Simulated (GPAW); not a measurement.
# ScTe (P6_3/mmc) in GPAW: reference runs

Reference runs on ScTe: the cell as given.

Everything below comes from runs of GPAW 26.7.0. Logs are shortened: lines on timing, memory, paths and dates and some standing lists are left out, and cuts for length are marked. The log counts tension as positive stress, the text compression.

**1. The structure**

Symmetry: P6_3/mmc, No. 194, hexagonal system. Conventional cell: a = 4.122 Å, b = 4.122 Å, c = 6.735 Å, α = 90.00°, β = 90.00°, γ = 120.00°. Te (site symmetry -6m2) has 6 Sc at 2.92 Å as nearest neighbours. Around Sc (site symmetry -3m) lie 6 Te at 2.92 Å.

**2. Single point, PBE**

The input, run.py:

```python
from ase import Atoms
from ase.dft.bandgap import bandgap
from ase.io import write
from ase.units import GPa
from gpaw import GPAW, PW

atoms = Atoms(['Te', 'Te', 'Sc', 'Sc'],
              cell=[[4.122, 0.0, 0.0],
                    [-2.061, 3.5697567144, 0.0],
                    [0.0, 0.0, 6.735]],
              scaled_positions=[[0.6666666667, 0.3333333333, 0.75],
                                [0.3333333333, 0.6666666667, 0.25],
                                [0.0, 0.0, 0.5],
                                [0.0, 0.0, 0.0]],
              pbc=True)

calc = GPAW(mode=PW(600),
            xc='PBE',
            kpts={'size': (8, 8, 4), 'gamma': True},
            occupations={'name': 'fermi-dirac', 'width': 0.05},
            nbands=33,
            convergence={'density': 1e-05, 'energy': 1e-05},
            maxiter=150,
            txt='gpaw.txt')
atoms.calc = calc
energy = atoms.get_potential_energy()
forces = atoms.get_forces()
stress = atoms.get_stress()
calc.write('gs.gpw')
write('result.traj', atoms)
print(f'Energy: {energy:.6f} eV')
print('Forces (eV/A):')
print(forces.round(4))
print('Stress (GPa):', (stress / GPa).round(3))
print('Fermi level:', round(calc.get_fermi_level(), 4), 'eV')
print(f'Gap: {bandgap(calc)[0]:.4f} eV, direct: {bandgap(calc, direct=True)[0]:.4f} eV')
```

Potentials or basis: GPAW PAW data sets (gpaw-data 1.2.1), pw.

Command:

```bash
> OMP_NUM_THREADS=1 python run.py
```

gpaw.txt:

```text
__  _  _
 | _ |_)|_||  |
 |__||  | ||/\| - 26.7.0

Input parameters:
  mode=PW(ecut=600.0),
  convergence={'density': 1e-05, 'energy': 1e-05},
  kpts=MonkhorstPack(size=(8, 8, 4), gamma=True),
  maxiter=150,
  nbands=33,
  occupations=Occupations(name='fermi-dirac', width=0.05),
  xc=XC(name='PBE')

Diagonalizing LCAO Hamiltonian
Converting LCAO to pw mode

             Te

       Sc
         Te

       Sc

Atoms  # Å, Bohr magnetons
|   | symbol |         x |        y |        z |    initial magnetic moments |
|---|--------|-----------|----------|----------|-----------------------------|
| 0 |     Te |  2.061000 | 1.189919 | 5.051250 | ( 0.0000,  0.0000,  0.0000) |
| 1 |     Te | -0.000000 | 2.379838 | 1.683750 | ( 0.0000,  0.0000,  0.0000) |
| 2 |     Sc |  0.000000 | 0.000000 | 3.367500 | ( 0.0000,  0.0000,  0.0000) |
| 3 |     Sc |  0.000000 | 0.000000 | 0.000000 | ( 0.0000,  0.0000,  0.0000) |

Unit cell  # Å
| periodic |         x |        y |        z |  lengths |     angles |
|----------|-----------|----------|----------|----------|------------|
|      yes |  4.122000 | 0.000000 | 0.000000 | 4.122000 |  90.000000 |
|      yes | -2.061000 | 3.569757 | 0.000000 | 4.122000 |  90.000000 |
|      yes |  0.000000 | 0.000000 | 6.735000 | 6.735000 | 120.000000 |

Number of symmetries: 12
Symmetry operations  # r_c * U_cc + t_c -> r_c
|    | kind |            matrix            |
|----|------|------------------------------|
|  0 |  σ   |  1, 1, 0,  0,-1, 0,  0, 0, 1 |
|  1 |  S6  |  1, 1, 0, -1, 0, 0,  0, 0,-1 |
|  2 |  E   |  1, 0, 0,  0, 1, 0,  0, 0, 1 |
|  3 |  C2  |  1, 0, 0, -1,-1, 0,  0, 0,-1 |
|  4 |  C2  |  0, 1, 0,  1, 0, 0,  0, 0,-1 |
|  5 |  C3  |  0, 1, 0, -1,-1, 0,  0, 0, 1 |
|  6 |  S6  |  0,-1, 0,  1, 1, 0,  0, 0,-1 |
|  7 |  σ   |  0,-1, 0, -1, 0, 0,  0, 0, 1 |
|  8 |  σ   | -1, 0, 0,  1, 1, 0,  0, 0, 1 |
|  9 |  i   | -1, 0, 0,  0,-1, 0,  0, 0,-1 |
| 10 |  C3  | -1,-1, 0,  1, 0, 0,  0, 0, 1 |
| 11 |  C2  | -1,-1, 0,  0, 1, 0,  0, 0,-1 |

BZ-sampling:
  Number of BZ points: 256
  Number of IBZ points: 35

  Monkhorst-Pack size: [8, 8, 4]
  Monkhorst-Pack shift: [0.0625, 0.0625, 0.125]

K-points  # in reciprocal-cell coordinates
|     |                                coordinates |     weight |
|-----|--------------------------------------------|------------|
|   0 | (  0.00000000,   0.00000000,   0.00000000) | 0.00390625 |
|   1 | (  0.00000000,   0.00000000,   0.25000000) | 0.00781250 |
|   2 | (  0.00000000,   0.00000000,   0.50000000) | 0.00390625 |
|   3 | (  0.12500000,   0.00000000,  -0.25000000) | 0.02343750 |
|   4 | (  0.12500000,   0.00000000,   0.00000000) | 0.02343750 |
|   5 | (  0.12500000,   0.00000000,   0.25000000) | 0.02343750 |
|   6 | (  0.12500000,   0.00000000,   0.50000000) | 0.02343750 |
|   7 | (  0.25000000,  -0.12500000,   0.00000000) | 0.02343750 |
|   8 | (  0.25000000,  -0.12500000,   0.25000000) | 0.04687500 |
|   9 | (  0.25000000,  -0.12500000,   0.50000000) | 0.02343750 |
| ... |                                            |            |
|  34 | (  0.50000000,   0.50000000,   0.50000000) | 0.01171875 |

Plane wave coefficients: 3357
Cutoff: 600.0 eV

Spin-components: 1 (collinear spins)
Bands:           33
Projectors:      22
Spin-degeneracy: 2
Datatype:        complex128

Density:
  Valence electrons: 34.0
  Components: 1
  Grid points: [24 24 40]
  Charge: 0.0  # |e|

Potential:
  Grid points: [24 24 40]

species:
  Te:
    name:    Tellurium
    Z:       52.0
    valence: 6
    core:    46
    charge:  0.0  # [|e|]
    compensation charges:
      type: gauss
      rc: 0.36  # [Å]
      lmax: 2
    cutoffs:
      filter: 2.09  # [Å]
      core: 3.17  # [Å]
    projectors
    | kind |    occ | energy [eV] | rcut [Å] |
    |------|--------|-------------|----------|
    |   5s |  2.000 |     -15.089 |    1.180 |
    |   5p |  4.000 |      -5.955 |    1.196 |
    |    s |        |      12.123 |    1.180 |
    |    p |        |      21.256 |    1.196 |
    |    d |        |       0.000 |    1.238 |

    Using partial waves for Te as LCAO basis

  Sc:
    name:    Scandium
    Z:       21.0
    valence: 11
    core:    10
    charge:  0.0  # [|e|]
    compensation charges:
      type: gauss
      rc: 0.39  # [Å]
      lmax: 2
    cutoffs:
      filter: 2.14  # [Å]
      core: 1.08  # [Å]
    projectors
    | kind |    occ | energy [eV] | rcut [Å] |
    |------|--------|-------------|----------|
    |   3s |  2.000 |     -55.031 |    1.228 |
    |   4s |  2.000 |      -4.183 |    1.228 |
    |   3p |  6.000 |     -33.625 |    1.281 |
    |   4p |  0.000 |      -1.467 |    1.281 |
    |   3d |  1.000 |      -3.233 |    1.196 |
    |    d |        |      23.979 |    1.196 |

    Using partial waves for Sc as LCAO basis

Reference energy: -411159.133108  # eV

eigensolver:
  PPCG
  Converge bands: occupied
  niter=2

density mixing:
  MSR1-Mixer
  Pratt-step length: 0.05
  Maximum mixing coefficient: 0.75
  Old densities: 10
  SVD Regularization: 0.005
  Good broyden scale: 1.0
  Trust region scale: 1.0
  Backstep threshold: 4.0
  History deletion threshold: 6.0
  Fourier metric: weight=20.0, sigma=0.015

occupation numbers:
  Fermi-Dirac:
    width: 0.0500  # eV

poisson solver:
  ecut: 4800.0  # eV

xc functional:
  name: PBE with 2 nearest neighbor stencil

convergence criteria:
- Maximum integral of absolute [dens]ity change: 1e-05 electrons / valence electron
- Maximum [total energy] change in last 3 cyles: 1e-05 eV / valence electron
- Maximum integral of absolute [eigenst]ate change: 4e-08 eV^2 / valence electron
maximum number of iterations: 150

SCF iterations
|iter     | |      energy | eigst |  dens |
|---------|-|-------------|-------|-------|
|iter:   1| |  -20.496167 | +0.60 |       |
|iter:   2| |  -20.523662 | -0.90 | -1.33 |
|iter:   3| |  -20.504059 | -1.43 | -1.36 |
|iter:   4| |  -20.443569 | -1.82 | -1.69 |
|iter:   5| |  -20.439285 | -2.85 | -1.99 |
|iter:   6| |  -20.440470 | -3.52 | -2.42 |
|iter:   7| |  -20.440554 | -4.77 | -3.00 |
|iter:   8| |  -20.440462c| -5.28 | -3.01 |
|iter:   9| |  -20.440463c| -5.96 | -3.71 |
|iter:  10| |  -20.440463c| -7.31 | -4.56 |
|iter:  11| |  -20.440463c| -7.74c| -5.09c|

Converged in 11 steps
Energy contributions relative to reference atoms: (reference = -411159.133108)

Energy contributions:
  Kinetic:          28.830940
  Coulomb:         -26.088939
  Zero:              0.690223
  External:          0.000000
  Xc:              -23.863378
  Entropy:          -0.018618
  Spinorbit:         0.000000
  ----------------------------
  Free energy:     -20.449772
  Extrapolated:    -20.440463

dipole moment: (-10.991620, -19.038045, -17.959476)  # |e|*Ang

Fermi level: 8.298
Eigenvalues  # (at kpt = [0.000, 0.000, 0.000])
| band index |      eig [eV] | occ [0-2] |
|------------|---------------|-----------|
|          0 |       -42.003 |     2.000 |
|        ... |               |           |
|         11 |         4.692 |     2.000 |
|         12 |         4.692 |     2.000 |
|         13 |         6.689 |     2.000 |
|         14 |         6.721 |     2.000 |
|         15 |         6.721 |     2.000 |
|         16 |         7.255 |     2.000 |
[... 8 lines left out ...]
|         25 |        11.232 |     0.000 |
|         26 |        12.167 |     0.000 |
|        ... |               |           |
|         32 |        16.609 |     0.000 |

No gap
No difference between direct/indirect transitions

Forces  # eV/Ang
|        x |        y |        z |
|----------|----------|----------|
| -0.00000 | -0.00000 |  0.00008 |  # Te   0
|  0.00000 |  0.00000 | -0.00008 |  # Te   1
|  0.00000 |  0.00000 |  0.00000 |  # Sc   2
| -0.00000 |  0.00000 |  0.00000 |  # Sc   3

Stress tensor  # eV/Ang^3
|         x |         y |         z |
|-----------|-----------|-----------|
| -0.012677 |  0.000000 |  0.000000 |
| -0.000000 | -0.012677 | -0.000000 |
|  0.000000 | -0.000000 | -0.023174 |

# Writing to gs.gpw (mode='')
```

Run time: 66 s. Hardware: 1 thread of Arm Neoverse V2, shared host; peak memory 0.25 GiB.

Results:

* Free energy: -20.4498 eV
* Pressure: 2.6 GPa
* Band gap on the k mesh: none (metal or under the smearing width)

Levels at points of the mesh, in eV from the Fermi level:
```
           k point  band 14  band 15  band 16  band 17  band 18  band 19  band 20  band 21
(0.00, 0.00, 0.00)    -1.61    -1.58    -1.58    -1.04    -0.02    -0.02     0.12     0.12
(0.00, 0.00, 0.50)    -2.91    -2.91    -2.91     0.48     0.48     0.50     0.50     0.50
(0.50, 0.50, 0.00)    -4.20    -3.61    -3.20    -1.35     0.52     1.17     1.23     1.24
(0.50, 0.50, 0.50)    -3.61    -3.41    -3.41    -0.38    -0.38     1.39     1.39     1.55
```
